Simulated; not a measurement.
CdAg, one cell by several methods

```
Cd Ag
1.0
     3.33000    0.00000    0.00000
     0.00000    3.33000    0.00000
     0.00000    0.00000    3.33000
Cd Ag
1 1
Direct
  0.50000 0.50000 0.50000
  0.00000 0.00000 0.00000
```

Atom numbers follow the list: Cd1, Ag2.

The conventional cell has a = 3.330 Å, b = 3.330 Å, c = 3.330 Å, α = 90.00°, β = 90.00°, γ = 90.00°. Cd (atom 1) is surrounded by 8 Ag at 2.88 Å. Ag (atom 2) is surrounded by 8 Cd at 2.88 Å.

The cell is COD entry 9008796, as deposited and not checked against the literature; nothing was relaxed.

Levels of theory: DFT, PBEsol, PAW with the program's default frozen-core files, scalar-relativistic; DFT, PBEsol, all-electron LAPW, scalar-relativistic.

For PAW: a Γ-centred 10×10×10 k mesh, Fermi–Dirac smearing of 0.03 eV, cutoff 420 eV, no spin polarisation; the PAW files were made with PBE, and the program remakes their frozen cores for this functional. LAPW targets a basis error of 0.25 meV/atom. The runs share mesh, smearing and spin set-up. Plane-wave (PAW) pressures include the program's estimate of the Pulay term.

Stress and pressure are positive in compression.

Levels count from the Fermi level.

PAW results:

```
                      quantity     PAW
                pressure (GPa)   -1.84
highest filled level at Γ (eV)  -4.313
  lowest empty level at Γ (eV)   4.931
highest filled level at X (eV)  -2.897
  lowest empty level at X (eV)  10.237
highest filled level at R (eV)  -4.039
  lowest empty level at R (eV)   2.329
```

Task: What does LAPW (all electrons) give for the same quantities?

Result: 
```json
{"quantity": "pressure (GPa)", "LAPW": "-1.86"}
{"quantity": "highest filled level at Γ (eV)", "LAPW": "-4.314"}
{"quantity": "lowest empty level at Γ (eV)", "LAPW": "4.928"}
{"quantity": "highest filled level at X (eV)", "LAPW": "-2.897"}
{"quantity": "lowest empty level at X (eV)", "LAPW": "10.238"}
{"quantity": "highest filled level at R (eV)", "LAPW": "-4.040"}
{"quantity": "lowest empty level at R (eV)", "LAPW": "2.330"}
```

Time and hardware: of two timed runs behind this (inputs of 2 atoms), the shorter took 3.8 s of wall time and the longer 17 s, on one thread (processor not recorded). The program was a development build.
